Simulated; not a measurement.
Runs of the program on CaSi2. It takes space group R-3m (No. 166, trigonal). The conventional cell has a = 3.838 Å, b = 3.838 Å, c = 15.836 Å, α = 90.00°, β = 90.00°, γ = 120.00°. Ca (site symmetry -3m) has 8 Si at 3.10 to 3.12 Å as nearest neighbours. Around Si (site symmetry 3m) lie 3 Si at 2.41 Å. The cell is a database's computed one.

```tsv
task	level	cell	k mesh	atoms under strain	gap on the mesh (eV)	pressure (GPa)	relaxed volume (Å³/atom)
elastic constants	LDA	as given	6 × 6 × 6	relaxed	none	-3.3	-
relaxation of cell and atoms	BLYP+D3(BJ)	relaxed	8 × 8 × 8	-	-	0.0	(a)
phonons	LDA	as given	6 × 6 × 6	-	none	-	-
relaxation of cell and atoms	BLYP+D4	relaxed	8 × 8 × 8	-	-	0.0	22.13
```

Alike in all rows: potentials or basis built-in PAW; no spin polarisation; cutoff (eV) 420; smearing fermi-dirac 0.05 eV.

Q: Estimate the missing entries.

A: (a) 21.37.

Caveats: the PAW data sets come from PBE, with cores solved anew for the run's functional, which leaves a small shift of forces and pressure; the plane-wave basis is chosen anew once the cell has moved, so the energies of steps on either side of that aren't comparable (some runs); the cell is more than 3 GPa from zero pressure, which shifts response properties (some runs); elastic constants of metals need much finer meshes, so these are rough (some runs).

A gap of «none» marks a metal or a gap under the smearing width.

Runs at the PBE level aren't shown here.

Wall time of the runs: BLYP+D4 cell relaxation (3 atoms), 3.3 s; BLYP+D3(BJ) cell relaxation (3 atoms), 4.4 s; LDA phonon run, 9.4 s; LDA elastic-constant run (3 atoms), 15 s. They ran on 2 threads of Intel Xeon 6975P-C (Granite Rapids). The times give a sense of scale, and aren't a controlled comparison. The hosts were shared, so the times are rough. The program was a development build.
